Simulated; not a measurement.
Relaxing Al3Ir

Level of theory: DFT PBEsol, scalar-relativistic, plane waves, PAW. Run with 420 eV cutoff, 12×12×12 k-mesh, Gaussian smearing of 0.10 eV, no spin polarisation.

What was changed in TiAl3: Ti → Ir on all its sites, cell and atoms relaxed.

Spin–orbit coupling is left out, which can shift energies with elements as heavy as these.

Command:

```bash
dft run input.yaml --threads 1 --pin off --max-ram 2560MiB --backend cpu --events-out ev --progress --plain --runs-dir out
```

Input:

```yaml
crystal:
  lattice:
    - [3.8517153674, 0.0, 0.0]
    - [0.0, 3.8517153674, 0.0]
    - [0.0, 0.0, 3.8517153674]
  atoms:
    - { symbol: Ir, position: [0.0, 0.0, 0.0] }
    - { symbol: Al, position: [0.5, 0.5, 0.0] }
    - { symbol: Al, position: [0.5, 0.0, 0.5] }
    - { symbol: Al, position: [0.0, 0.5, 0.5] }
basis:
  ecutwfc: 420
kpoints:
  mp_grid: { grid: [12, 12, 12] }
hamiltonian:
  xc: pbesol
scf:
  occupations: { method: gaussian, width: 0.1 }
output:
  forces: true
  stress: true
  eigenvalues: true
relax:
  adjacent_minimum: "off"
  f_tol: 0.01
  max_steps: 60
  cell: { stress_tol: 0.1 }
```

F is the free energy. Steps run on the plane waves of an earlier cell, but the last one, and at times one on the way, on a freshly chosen basis, so a repeated geometry can differ a little in energy.

Steps:

| step | F − F(1) (eV) | largest force component (eV/Å) | V (Å³/atom) | P (GPa) |
| --- | --- | --- | --- | --- |
| 1 | 0.0000 | 0.000 | 14.286 | -0.93 |
| 2 | -0.0010 | 0.000 | 14.176 | 0.34 |
| 3 | -0.0011 | 0.000 | 14.205 | 0.00 |
| 4 | -0.0010 | 0.000 | 14.205 | -0.01 |

Relaxed structure:

```yaml
crystal:
  lattice:
    - [3.84441, 0.00000, 0.00000]
    - [0.00000, 3.84441, 0.00000]
    - [0.00000, 0.00000, 3.84441]
  atoms:
    - { symbol: Ir, position: [0.00000, 0.00000, 0.00000] }
    - { symbol: Al, position: [0.50000, 0.50000, 0.00000] }
    - { symbol: Al, position: [0.50000, 0.00000, 0.50000] }
    - { symbol: Al, position: [0.00000, 0.50000, 0.50000] }
```

The structure is cubic, space group Pm-3m (No. 221). The conventional cell has a = 3.844 Å, b = 3.844 Å, c = 3.844 Å, α = 90.00°, β = 90.00°, γ = 90.00°. Ir (site symmetry m-3m) has 12 Al at 2.72 Å as nearest neighbours. Al (site symmetry 4/mmm) is surrounded by 4 Ir at 2.72 Å and 8 Al at 2.72 Å.

The run converged. The run took 5.6 s on 1 thread of AMD EPYC 9R45 96-Core Processor (Zen 5), with other jobs on the host, peak memory 0.44 GiB.